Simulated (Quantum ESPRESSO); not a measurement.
# LiO (Pm-3m) in Quantum ESPRESSO: further runs, part 2 of 2

Quantum ESPRESSO 7.5. The steps go on from the part before.

## Step 4: Single point, LDA, 7.85 Å³/atom

pw.in reads:

```
&CONTROL
  calculation = 'scf'
  prefix = 'pwscf'
  outdir = './tmp'
  pseudo_dir = './pseudo'
  tprnfor = .true.
  tstress = .true.
  disk_io = 'nowf'
/
&SYSTEM
  ibrav = 0
  nat = 2
  ntyp = 2
  ecutwfc = 84
  nbnd = 10
  occupations = 'smearing'
  smearing = 'fd'
  degauss = 0.00367493
/
&ELECTRONS
  conv_thr = 4d-10
  electron_maxstep = 120
  mixing_beta = 0.5
/
ATOMIC_SPECIES
O     15.9990 O.upf
Li     6.9400 Li.upf
CELL_PARAMETERS angstrom
   2.5038178625    0.0000000000    0.0000000000
   0.0000000000    2.5038178625    0.0000000000
   0.0000000000    0.0000000000    2.5038178625
ATOMIC_POSITIONS crystal
O      0.0000000000    0.0000000000    0.0000000000
Li     0.5000000000    0.5000000000    0.5000000000
K_POINTS automatic
10 10 10 0 0 0
```

Run with:

```
> OMP_NUM_THREADS=1 pw.x -in pw.in > pw.out
```

It took 8.4 s on 1 thread of Arm Neoverse V1, shared host; peak memory 0.09 GiB.

The run converged. Its results:

- Free energy: -642.6761 eV
- Pressure: -10.4 GPa
- Band gap on the k mesh: none (metal or under the smearing width)

Caveat: an odd number of electrons without spin polarisation forces a metal; a magnetic or distorted state may lie lower.

## Step 5: Single point, LDA, 8.01 Å³/atom

pw.in, as its differences from that of step 4:

```diff
@@ -28,5 +28,5 @@
 CELL_PARAMETERS angstrom
-   2.5038178625    0.0000000000    0.0000000000
-   0.0000000000    2.5038178625    0.0000000000
-   0.0000000000    0.0000000000    2.5038178625
+   2.5210861176    0.0000000000    0.0000000000
+   0.0000000000    2.5210861176    0.0000000000
+   0.0000000000    0.0000000000    2.5210861176
 ATOMIC_POSITIONS crystal
```

Run with:

```
> OMP_NUM_THREADS=1 pw.x -in pw.in > pw.out
```

Run time: 8.5 s. Hardware: 1 thread of Arm Neoverse V1, shared host; peak memory 0.09 GiB.

Results (log left out):

| Quantity | Value |
| --- | --- |
| Free energy | -642.6535 eV |
| Pressure | -11.7 GPa |
| Band gap on the k mesh | none (metal or under the smearing width) |

Caveat: an odd number of electrons without spin polarisation forces a metal; a magnetic or distorted state may lie lower.

## Step 6: Single point, LDA, 8.18 Å³/atom

pw.in, as its differences from that of step 5:

```diff
@@ -28,5 +28,5 @@
 CELL_PARAMETERS angstrom
-   2.5210861176    0.0000000000    0.0000000000
-   0.0000000000    2.5210861176    0.0000000000
-   0.0000000000    0.0000000000    2.5210861176
+   2.5381210000    0.0000000000    0.0000000000
+   0.0000000000    2.5381210000    0.0000000000
+   0.0000000000    0.0000000000    2.5381210000
 ATOMIC_POSITIONS crystal
```

Potentials or basis: PseudoDojo 0.4.1 SR LDA standard.

Run with:

```
> OMP_NUM_THREADS=1 pw.x -in pw.in > pw.out
```

Run time: 8.6 s. Hardware: 1 thread of Arm Neoverse V1, shared host; peak memory 0.09 GiB.

Results (log left out):

```yaml
Free_energy: -642.6285 eV
Pressure: -12.9 GPa
Band_gap_on_the_k_mesh: none (metal or under the smearing width)
```

Caveat: an odd number of electrons without spin polarisation forces a metal; a magnetic or distorted state may lie lower.

## Step 7: Single point, LDA, 8.34 Å³/atom

pw.in, as its differences from that of step 6:

```diff
@@ -28,5 +28,5 @@
 CELL_PARAMETERS angstrom
-   2.5381210000    0.0000000000    0.0000000000
-   0.0000000000    2.5381210000    0.0000000000
-   0.0000000000    0.0000000000    2.5381210000
+   2.5549302382    0.0000000000    0.0000000000
+   0.0000000000    2.5549302382    0.0000000000
+   0.0000000000    0.0000000000    2.5549302382
 ATOMIC_POSITIONS crystal
```

Run with:

```
> OMP_NUM_THREADS=1 pw.x -in pw.in > pw.out
```

It took 8.8 s on 1 thread of Arm Neoverse V1, shared host; peak memory 0.09 GiB.

Results (log left out):

| Item | Value |
| --- | --- |
| Free energy | -642.6012 eV |
| Pressure | -13.9 GPa |
| Band gap on the k mesh | none (metal or under the smearing width) |

Caveat: an odd number of electrons without spin polarisation forces a metal; a magnetic or distorted state may lie lower.

## Step 8: Single point, LDA, 8.50 Å³/atom

pw.in, as its differences from that of step 7:

```diff
@@ -28,5 +28,5 @@
 CELL_PARAMETERS angstrom
-   2.5549302382    0.0000000000    0.0000000000
-   0.0000000000    2.5549302382    0.0000000000
-   0.0000000000    0.0000000000    2.5549302382
+   2.5715211592    0.0000000000    0.0000000000
+   0.0000000000    2.5715211592    0.0000000000
+   0.0000000000    0.0000000000    2.5715211592
 ATOMIC_POSITIONS crystal
```

Run with:

```
> OMP_NUM_THREADS=1 pw.x -in pw.in > pw.out
```

Run time: 8.8 s. Hardware: 1 thread of Arm Neoverse V1, shared host; peak memory 0.09 GiB.

It converged, with:

| Property | Result |
| --- | --- |
| Free energy | -642.5720 eV |
| Pressure | -14.8 GPa |
| Band gap on the k mesh | none (metal or under the smearing width) |

Caveat: an odd number of electrons without spin polarisation forces a metal; a magnetic or distorted state may lie lower.

## Step 9: Single point, LDA, 8.67 Å³/atom

pw.in, as its differences from that of step 8:

```diff
@@ -28,5 +28,5 @@
 CELL_PARAMETERS angstrom
-   2.5715211592    0.0000000000    0.0000000000
-   0.0000000000    2.5715211592    0.0000000000
-   0.0000000000    0.0000000000    2.5715211592
+   2.5879007165    0.0000000000    0.0000000000
+   0.0000000000    2.5879007165    0.0000000000
+   0.0000000000    0.0000000000    2.5879007165
 ATOMIC_POSITIONS crystal
```

Potentials or basis: PseudoDojo 0.4.1 SR LDA standard.

Run with:

```
> OMP_NUM_THREADS=1 pw.x -in pw.in > pw.out
```

It took 9.1 s on 1 thread of Arm Neoverse V1, shared host; peak memory 0.09 GiB.

The run converged. Its results:

- Free energy: -642.5411 eV
- Pressure: -15.6 GPa
- Band gap on the k mesh: none (metal or under the smearing width)

Caveat: an odd number of electrons without spin polarisation forces a metal; a magnetic or distorted state may lie lower.

## Step 10: Equation of state, LDA

No new run: the results of the series are fitted here.

Results:

```
Equilibrium volume : 6.98 Å³/atom (rough: see the caveat)
Bulk modulus       : 114 GPa (rough)
```

Energy against volume, from the lowest point:
| volume (Å³/atom) | energy (meV/atom) |
| --- | --- |
| 7.685 | 0.00 |
| 7.848 | 9.86 |
| 8.012 | 21.13 |
| 8.175 | 33.66 |
| 8.339 | 47.28 |
| 8.502 | 61.88 |
| 8.666 | 77.33 |

Caveat: the minimum lies near or beyond the end of the volumes run.
